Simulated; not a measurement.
## Gradients around a point defect in CdSe with oxygen replacing Se

Defect: oxygen replacing Se, neutral cell, 48 atoms; a supercell of CdSe (wurtzite type, P6_3mc) built from a structure deposited in the COD (the entry's cell lengths or inner coordinates differ somewhat from later room-temperature determinations), with all atoms left at the host's positions.

```cif
data_structure
_symmetry_space_group_name_H-M 'P 1'
_symmetry_Int_Tables_number 1
_cell_length_a 12.9000
_cell_length_b 8.6000
_cell_length_c 14.0400
_cell_angle_alpha 90.000
_cell_angle_beta 90.000
_cell_angle_gamma 120.000
_cell_volume 1348.92
loop_
_atom_site_label
_atom_site_type_symbol
_atom_site_fract_x
_atom_site_fract_y
_atom_site_fract_z
_atom_site_occupancy
Cd1 Cd 0.11111 0.33333 0.00000 1
Cd2 Cd 0.11111 0.33333 0.50000 1
Cd3 Cd 0.11111 0.83333 0.00000 1
Cd4 Cd 0.11111 0.83333 0.50000 1
Cd5 Cd 0.44444 0.33333 0.00000 1
Cd6 Cd 0.44444 0.33333 0.50000 1
Cd7 Cd 0.44444 0.83333 0.00000 1
Cd8 Cd 0.44444 0.83333 0.50000 1
Cd9 Cd 0.77778 0.33333 0.00000 1
Cd10 Cd 0.77778 0.33333 0.50000 1
Cd11 Cd 0.77778 0.83333 0.00000 1
Cd12 Cd 0.77778 0.83333 0.50000 1
Cd13 Cd 0.22222 0.16667 0.25000 1
Cd14 Cd 0.22222 0.16667 0.75000 1
Cd15 Cd 0.22222 0.66667 0.25000 1
Cd16 Cd 0.22222 0.66667 0.75000 1
Cd17 Cd 0.55556 0.16667 0.25000 1
Cd18 Cd 0.55556 0.16667 0.75000 1
Cd19 Cd 0.55556 0.66667 0.25000 1
Cd20 Cd 0.55556 0.66667 0.75000 1
Cd21 Cd 0.88889 0.16667 0.25000 1
Cd22 Cd 0.88889 0.16667 0.75000 1
Cd23 Cd 0.88889 0.66667 0.25000 1
Cd24 Cd 0.88889 0.66667 0.75000 1
O25 O 0.11111 0.33333 0.19250 1
Se26 Se 0.11111 0.33333 0.69250 1
Se27 Se 0.11111 0.83333 0.19250 1
Se28 Se 0.11111 0.83333 0.69250 1
Se29 Se 0.44444 0.33333 0.19250 1
Se30 Se 0.44444 0.33333 0.69250 1
Se31 Se 0.44444 0.83333 0.19250 1
Se32 Se 0.44444 0.83333 0.69250 1
Se33 Se 0.77778 0.33333 0.19250 1
Se34 Se 0.77778 0.33333 0.69250 1
Se35 Se 0.77778 0.83333 0.19250 1
Se36 Se 0.77778 0.83333 0.69250 1
Se37 Se 0.22222 0.16667 0.44250 1
Se38 Se 0.22222 0.16667 0.94250 1
Se39 Se 0.22222 0.66667 0.44250 1
Se40 Se 0.22222 0.66667 0.94250 1
Se41 Se 0.55556 0.16667 0.44250 1
Se42 Se 0.55556 0.16667 0.94250 1
Se43 Se 0.55556 0.66667 0.44250 1
Se44 Se 0.55556 0.66667 0.94250 1
Se45 Se 0.88889 0.16667 0.44250 1
Se46 Se 0.88889 0.16667 0.94250 1
Se47 Se 0.88889 0.66667 0.44250 1
Se48 Se 0.88889 0.66667 0.94250 1
```

Sites (sets of like atoms) are named by element and the number of their first atom in this list.

The defect sits at fractional position (0.1111, 0.3333, 0.1925).

Method: Kohn–Sham DFT, PBE, plane waves and PAW, scalar-relativistic, 420 eV cutoff, Γ-centred 2×3×2 k-points, Fermi–Dirac smearing 0.01 eV.

V_zz is the principal component of the electric field gradient with the largest magnitude, η = (V_xx − V_yy)/V_zz and C_Q = eQV_zz/h.

Moments used: Q(17O) = -25.58 mb. A dash for C_Q marks nuclei without such a moment.

The last gradient column comes from a run on the pure host: its own cell of 4 atoms at the same lattice, PBE, 9×9×5 k-points, atoms as given. Small differences can come from the two k-meshes. The host run has forces up to 0.3 eV/Å, so its positions are off equilibrium and its gradients hang on them. Its pressure is 3 GPa.

Question: What gradients do the nuclei at and around the defect feel?

Answer: The run is not spin-polarised.

```json
{"site": "O", "atoms alike": "1", "distance (Å)": "0.00", "to the next image (Å)": "8.60", "V_zz (10²¹ V/m²)": "-0.90", "η": "0.16", "C_Q (MHz)": "0.559", "V_zz (η) in the pure host": "Se -1.62 (0.00)"}
{"site": "Cd21", "atoms alike": "1", "distance (Å)": "2.61", "to the next image (Å)": "8.99", "V_zz (10²¹ V/m²)": "5.29", "η": "0.71", "C_Q (MHz)": "–", "V_zz (η) in the pure host": "3.00 (0.00)"}
{"site": "Cd15", "atoms alike": "1", "distance (Å)": "2.61", "to the next image (Å)": "6.62", "V_zz (10²¹ V/m²)": "5.25", "η": "0.71", "C_Q (MHz)": "–", "V_zz (η) in the pure host": "3.00 (0.00)"}
{"site": "Cd13", "atoms alike": "1", "distance (Å)": "2.61", "to the next image (Å)": "6.62", "V_zz (10²¹ V/m²)": "5.24", "η": "0.70", "C_Q (MHz)": "–", "V_zz (η) in the pure host": "3.00 (0.00)"}
{"site": "Cd1", "atoms alike": "1", "distance (Å)": "2.70", "to the next image (Å)": "9.01", "V_zz (10²¹ V/m²)": "8.65", "η": "0.00", "C_Q (MHz)": "–", "V_zz (η) in the pure host": "3.00 (0.00)"}
{"site": "Se45", "atoms alike": "1", "distance (Å)": "4.30", "to the next image (Å)": "9.61", "V_zz (10²¹ V/m²)": "-1.25", "η": "0.23", "C_Q (MHz)": "–", "V_zz (η) in the pure host": "-1.62 (0.00)"}
{"site": "Se28", "atoms alike": "1", "distance (Å)": "8.23", "to the next image (Å)": "8.23", "V_zz (10²¹ V/m²)": "-1.43", "η": "0.04", "C_Q (MHz)": "–", "V_zz (η) in the pure host": "-1.62 (0.00)"}
{"site": "Cd18", "atoms alike": "1", "distance (Å)": "9.04", "to the next image (Å)": "9.04", "V_zz (10²¹ V/m²)": "3.01", "η": "0.00", "C_Q (MHz)": "–", "V_zz (η) in the pure host": "3.00 (0.00)"}
```

The nearest sites are listed, then the nearest (where missing) and the farthest of each element: 8 of 45 sites, with |V_zz| up to 3.13 on the others.

Against the pure host, among the host's own atoms, the gradient tensor moves most on Cd21 at 2.61 Å, by 6.12 along its most changed direction (V_zz from 3.00 to 5.29, now along another axis); on Cd18, the farthest listed (9.04 Å), it moves by 0.01. On Cd21, Cd15 and Cd13 the largest value lies along another axis than in the host, so the two V_zz can't be compared directly.

The impurity has 4 Cd at 2.61–2.70 Å.

The defect repeats with the cell of 48 atoms, so it feels its images. Se28 and Cd18 lie about as near to a second image as to the first, so V_zz and η there (zeros too) aren't those beside a lone defect. The shape of the repeated cell lowers the symmetry of the defect's site from 3m to 1, so η and the spread among like neighbours partly reflect the cell. Without spin–orbit coupling (the program notes it for Cd) the gradients can shift by some per cent, and by up to a factor of two as the program warns. With a gap of 0.6 eV on this mesh, small gradients can still move by 0.1 × 10²¹ V/m² or more as the k-mesh gets denser. The neighbours have not yet relaxed around the defect (largest force 1.5 eV/Å), and relaxing can change the values around it severalfold.

Of two timed runs behind this (inputs of 4 to 48 atoms), the shorter needed 41 s of wall time and the longer 1.8 min, on 1 to 4 threads of AMD EPYC 9R45 (Zen 5) or Arm Neoverse N1. Launch command of the longer: `dft run input.yaml --threads 4 --pin off --max-ram 10240MiB --backend cpu --events-out ev --progress --plain --runs-dir out`. The machines were shared with other jobs. The program was a development build.
